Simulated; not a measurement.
The following input was run with an electronic-structure code.

```yaml
crystal:
  lattice:
    - [3.9063274169, 0.0, 0.0]
    - [0.0, 3.9063274169, 0.0]
    - [0.0, 0.0, 3.9063274169]
  atoms:
    - { symbol: Hf, position: [0.0, 0.0, 0.0] }
    - { symbol: Rh, position: [0.0, 0.5, 0.5] }
    - { symbol: Rh, position: [0.5, 0.0, 0.5] }
    - { symbol: Rh, position: [0.5, 0.5, 0.0] }
basis:
  ecutwfc: 420
kpoints:
  mp_grid: { grid: [12, 12, 12] }
hamiltonian:
  xc: pbe
scf:
  occupations: { method: gaussian, width: 0.1 }
output:
  forces: true
  stress: true
  eigenvalues: true
```

Run as
```bash
dft run input.yaml --threads 1 --pin off --max-ram 2560MiB --backend cpu --events-out ev --progress --plain --runs-dir out
```

These are results of an electronic-structure code, DFT PBE, scalar-relativistic, plane waves, PAW, not measurements.

Part of what the program printed, abridged:

```
Pseudopotentials: kind: paw
Pseudopotential: Hf, paw, valence charge 26, recommended cutoff 420 eV (normal)
Pseudopotential: Rh, paw, valence charge 17, recommended cutoff 420 eV (normal)
Functional definition: PBE
Crystal: 4 atoms, lattice volume = 59.608 Å³
Basis set: ecut = 420 eV, 1189 PW (Γ), exchange–correlation on 54×54×54 points (8 copies of the dense FFT grid, shifted against one another)
Bands: 47, of which v1, the nominal top of the filled ones, is band 39 counted from 1 (38 counted from 0)
Symmetry: 48 space group operations
Space group: Pm-3m (ITA 221), of the structure as read, at distance tolerance 3.9e-5 Å
k-points: 84 of 1728
Initial density: superposition of atomic densities (neutral atoms: chi_scale 0, normalization atom), corrected by the library's trained network
Initial wavefunctions: pseudopotential atomic-orbital guess
Functional: x = pbe(κ = 0.804, μ = 0.21951497), c = pbe(β = 0.06672455)
SCF iter   1: F=—  HF=-34932.892349 eV  |F-HF|=—  |Δ(HF+E_count)|=         —  Δρ=8.18e-3  dr2=1.02e-2  ethr=1.77e-3  ⟨swp⟩=5.4  Hψ=12157  notcnv=0  defer=3
SCF iter   2: F=—  HF=-34932.894276 eV  |F-HF|=—  |Δ(HF+E_count)|=   1.93e-3  Δρ=4.21e-3  dr2=3.30e-3  ethr=1.32e-5  ⟨swp⟩=2.0  Hψ=5904  notcnv=0  defer=13
SCF iter   3: F=—  HF=-34932.894047 eV  |F-HF|=—  |Δ(HF+E_count)|=   2.29e-4  Δρ=6.64e-4  dr2=3.02e-4  ethr=4.29e-6  ⟨swp⟩=2.8  Hψ=6976  notcnv=0  defer=13
SCF iter   4: F=—  HF=-34932.893761 eV  |F-HF|=—  |Δ(HF+E_count)|=   2.86e-4  Δρ=4.27e-4  dr2=9.41e-5  ethr=3.92e-7  ⟨swp⟩=2.3  Hψ=6239  notcnv=0  defer=13
SCF iter   5: F=—  HF=-34932.893802 eV  |F-HF|=—  |Δ(HF+E_count)|=   4.05e-5  Δρ=1.41e-4  dr2=1.14e-5  ethr=1.22e-7  ⟨swp⟩=2.0  Hψ=6669  notcnv=0  defer=13
SCF iter   6: F=—  HF=-34932.893798 eV  |F-HF|=—  |Δ(HF+E_count)|=   3.51e-6  Δρ=4.83e-5  dr2=1.04e-6  ethr=1.49e-8  ⟨swp⟩=2.8  Hψ=6904  notcnv=0  defer=13
SCF iter   7: F=-34932.893798 eV  HF=-34932.893798 eV  |F-HF|=4.47e-9  |Δ(HF+E_count)|=   9.90e-8  Δρ=5.67e-6  dr2=1.09e-8  ethr=1.30e-10  ⟨swp⟩=6.1  Hψ=17064  notcnv=0
SCF 1 converged in 7 iterations: F = -34932.893798 eV  dr2 = 1.09e-8
SCF converged after 7 iterations
Free energy (F): -34932.893798 eV
Harris-Foulkes:  -34932.893798 eV  (|F-HF|=4.47e-9)
Internal energy: -34932.876191 eV  (E = F + TS)
E sigma→0 (E₀):  -34932.884995 eV
Entropy (-TS):   -0.017607 eV (-4.402 meV/atom)
Fermi energy:    22.643048 eV
--- Per-component energies (eV) ---
  E_band       = -100.221157
  E_kinetic    = 2150.948209
  E_local      = -9363.268061  (includes V_loc(G=0)·N_el)
  E_nonlocal   = -178.938992
  E_hartree    = 3896.016675
  E_xc         = -969.238953
  E_vxc        = -1106.484166  (∫ρ·V_xc dr)
  E_paw        = -17690.263874  (= ΣΔE_a)
  E_vpaw       = 605.494385  (= ΣTr[D̂ρ^β])
  E_aug_tail   = 0.002784  (compensation charges beyond the density's cutoff)
  E_ewald      = -12778.133979
  E_smearing   = -0.017607  (= −TS)
--- Forces (eV/Å), atoms counted from 1 ---
  atom   1  Hf     0.00000000     0.00000000     0.00000000
  atom   2  Rh     0.00000000     0.00000000     0.00000000
  atom   3  Rh     0.00000000     0.00000000     0.00000000
  atom   4  Rh     0.00000000     0.00000000     0.00000000
--- Stress (GPa, compression-positive) ---
        7.153895       0.000000       0.000000
        0.000000       7.153895       0.000000
        0.000000       0.000000       7.153895
  P = ⅓ Tr σ = 7.1539 GPa (71.539 kbar)
--- Band table (eV; the first three rows and the last of 84) ---
  k-point 0: bands = ["-55.5739", "-55.4930", "-55.4930", "-38.7523", "-23.6310", "-23.6310", "-23.6310", "-23.4141", "-23.4141", "-23.4141", "-23.2404", "-23.2404", "-23.2404", "-7.4495", "-7.4495", "-7.4495", "11.3132", "11.3132", "11.3132", "11.3181", "11.3181", "11.3181", "11.3221", "15.1148", "17.1682", "17.1682", "17.3175", "17.7108", "17.7108", "17.7108", "20.5858", "20.5858", "20.5858", "22.4167", "22.4167", "23.3174", "23.8059", "23.8059", "23.8059", "26.4093", "26.4093", "26.4094", "26.9185", "26.9185", "28.7392", "28.7392", "28.7392"]
  k-point 1: bands = ["-55.5727", "-55.4942", "-55.4930", "-38.7523", "-23.6272", "-23.6272", "-23.6248", "-23.4152", "-23.4152", "-23.4144", "-23.2470", "-23.2432", "-23.2432", "-7.4553", "-7.4506", "-7.4506", "11.3124", "11.3129", "11.3129", "11.3169", "11.3181", "11.3181", "11.3217", "15.2128", "17.2278", "17.2392", "17.3735", "17.7489", "17.7722", "17.7722", "20.5284", "20.6244", "20.6244", "22.3509", "22.4270", "23.2492", "23.5381", "23.5381", "23.8062", "25.8154", "26.3875", "26.3875", "26.8399", "27.1328", "28.7191", "28.8984", "28.8984"]
  k-point 2: bands = ["-55.5691", "-55.4978", "-55.4930", "-38.7524", "-23.6162", "-23.6162", "-23.6066", "-23.4187", "-23.4187", "-23.4155", "-23.2661", "-23.2507", "-23.2507", "-7.4713", "-7.4536", "-7.4536", "11.3104", "11.3122", "11.3122", "11.3138", "11.3180", "11.3180", "11.3204", "15.4998", "17.3885", "17.4455", "17.5410", "17.8612", "17.9549", "17.9549", "20.3638", "20.7331", "20.7331", "22.1624", "22.4515", "22.9159", "22.9159", "23.0493", "23.8068", "24.7869", "26.1605", "26.1605", "26.6283", "27.1390", "28.6668", "29.4309", "29.4309"]
  k-point 83: bands = ["-55.5195", "-55.5195", "-55.5195", "-38.7502", "-23.7175", "-23.6216", "-23.6216", "-23.6216", "-23.2825", "-23.2825", "-23.2825", "-23.2341", "-23.2341", "-7.4836", "-7.4836", "-7.4836", "11.3126", "11.3126", "11.3126", "11.3175", "11.3175", "11.3175", "11.3180", "17.2610", "17.4315", "17.4315", "17.4315", "19.9629", "19.9629", "19.9629", "20.6283", "20.6283", "20.6283", "21.0150", "21.0150", "23.3974", "23.3974", "23.3974", "23.5901", "24.1224", "24.1224", "24.1224", "26.2651", "26.2651", "26.2651", "27.9703", "27.9703"]
```

The calculation finished and met its thresholds.

Time: 25 s on 1 thread of Intel(R) Xeon(R) Processor @ 2.50GHz (Skylake/Cascade Lake), with other jobs on the host, peak memory 0.48 GiB.

Spin–orbit coupling is left out, which can shift energies with elements as heavy as these.